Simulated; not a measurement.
What does the program print for the nuclei with this input?

The cell is a Materials Project structure (computed, not necessarily an observed phase).

```yaml
crystal:
  lattice:
    - [5.957525, -2.994071, 0.0]
    - [5.957525, 2.994071, 0.0]
    - [-0.361947, 0.0, 6.295426]
  atoms:
    - { symbol: H, position: [0.460941, 0.238006, 0.4747] }
    - { symbol: H, position: [0.71692, 0.972461, 0.51402] }
    - { symbol: H, position: [0.238006, 0.460941, 0.9747] }
    - { symbol: H, position: [0.972461, 0.71692, 0.01402] }
    - { symbol: H, position: [0.686355, 0.294207, 0.724136] }
    - { symbol: H, position: [0.701805, 0.510976, 0.828061] }
    - { symbol: H, position: [0.93784, 0.264915, 0.265238] }
    - { symbol: H, position: [0.786665, 0.261054, 0.040056] }
    - { symbol: H, position: [0.765657, 0.169293, 0.28979] }
    - { symbol: H, position: [0.264915, 0.93784, 0.765238] }
    - { symbol: H, position: [0.261054, 0.786665, 0.540056] }
    - { symbol: H, position: [0.169293, 0.765657, 0.78979] }
    - { symbol: H, position: [0.510976, 0.701805, 0.328061] }
    - { symbol: H, position: [0.294207, 0.686355, 0.224136] }
    - { symbol: Br, position: [0.986369, 0.501344, 0.469835] }
    - { symbol: Br, position: [0.501344, 0.986369, 0.969835] }
    - { symbol: O, position: [0.64348, 0.149854, 0.489398] }
    - { symbol: O, position: [0.149854, 0.64348, 0.989398] }
    - { symbol: O, position: [0.665069, 0.392351, 0.856341] }
    - { symbol: O, position: [0.882007, 0.168176, 0.187329] }
    - { symbol: O, position: [0.168176, 0.882007, 0.687329] }
    - { symbol: O, position: [0.392351, 0.665069, 0.356341] }
kpoints:
  mp_grid: { grid: [4, 4, 4] }
scf:
  occupations: { method: fermi_dirac, width: 0.02 }
hamiltonian:
  xc: r2scan
  pseudopotentials: { kind: paw }
output:
  forces: true
  stress: true
  populations: true
  efg:
    quadrupole_moments_barn: { H: 0.00285783, Br: 0.2579, O: -0.02558 }
    contact_densities: true
  write_density: true
  write_potential: true
  elf: true
  volumetric_format: npy
```

```sh
dft run input.yaml --threads 1 --pin off --max-ram 2560MiB --backend cpu --events-out ev --progress --plain --runs-dir out
```

Of the output, the block on the nuclei alone is shown; the set-up, the SCF iterations, energies, forces and stress are cut. One atom of each set with nearly equal values is shown.

```
--- PAW observables at the nuclei: V_zz in 10²¹ V/m², potentials from the cell's mean, atoms counted from 1 ---
  atom   1  H  V_zz =    +3.420068   η = 0.1134   by run symmetry: allowed   C_q = +0.2363 MHz
            electrostatic potential = -32.888835 V   contact ρ = 2.796625 e/Å³
  atom   2  H  V_zz =    +3.337676   η = 0.1254   by run symmetry: allowed   C_q = +0.2306 MHz
            electrostatic potential = -32.872618 V   contact ρ = 2.785753 e/Å³
  atom   5  H  V_zz =    +3.021130   η = 0.1353   by run symmetry: allowed   C_q = +0.2088 MHz
            electrostatic potential = -32.770292 V   contact ρ = 2.698334 e/Å³
  atom   6  H  V_zz =    +3.600966   η = 0.1126   by run symmetry: allowed   C_q = +0.2488 MHz
            electrostatic potential = -32.740200 V   contact ρ = 2.827269 e/Å³
  atom   7  H  V_zz =    +2.484291   η = 0.1364   by run symmetry: allowed   C_q = +0.1717 MHz
            electrostatic potential = -32.187959 V   contact ρ = 2.585514 e/Å³
  atom   8  H  V_zz =    +0.901067   η = 0.3361   by run symmetry: allowed   C_q = +0.0623 MHz
            electrostatic potential = -31.883290 V   contact ρ = 2.238729 e/Å³
  atom   9  H  V_zz =    +1.904859   η = 0.1388   by run symmetry: allowed   C_q = +0.1316 MHz
            electrostatic potential = -32.063413 V   contact ρ = 2.453061 e/Å³
  atom  15  Br V_zz =    -8.071069   η = 0.5038   by run symmetry: allowed   C_q = -50.3311 MHz
            electrostatic potential = -4902.911026 V   contact ρ = 292995.818579 e/Å³
  atom  17  O  V_zz =   -13.539191   η = 0.8084   by run symmetry: allowed   C_q = +8.3743 MHz
            electrostatic potential = -614.377346 V   contact ρ = 2150.152272 e/Å³
  atom  19  O  V_zz =   -14.468975   η = 0.7370   by run symmetry: allowed   C_q = +8.9494 MHz
            electrostatic potential = -614.363778 V   contact ρ = 2149.481272 e/Å³
  atom  20  O  V_zz =   -12.481643   η = 0.2590   by run symmetry: allowed   C_q = +7.7202 MHz
            electrostatic potential = -613.585152 V   contact ρ = 2149.381476 e/Å³
```

The run took 71 s of wall time (71 s of CPU time) and 0.95 GiB at its peak, on 1 thread of Arm Neoverse V2 (aarch64; 8 cores open to the job, memory cap 2.5 GiB, no GPU), a shared host with a load of 0.9 a core.

The largest force is 0.6 eV/Å, so the atoms aren't at the calculated equilibrium and relaxing them would move these values. The lattice is static: at room temperature water may turn and average the couplings of its hydrogen.
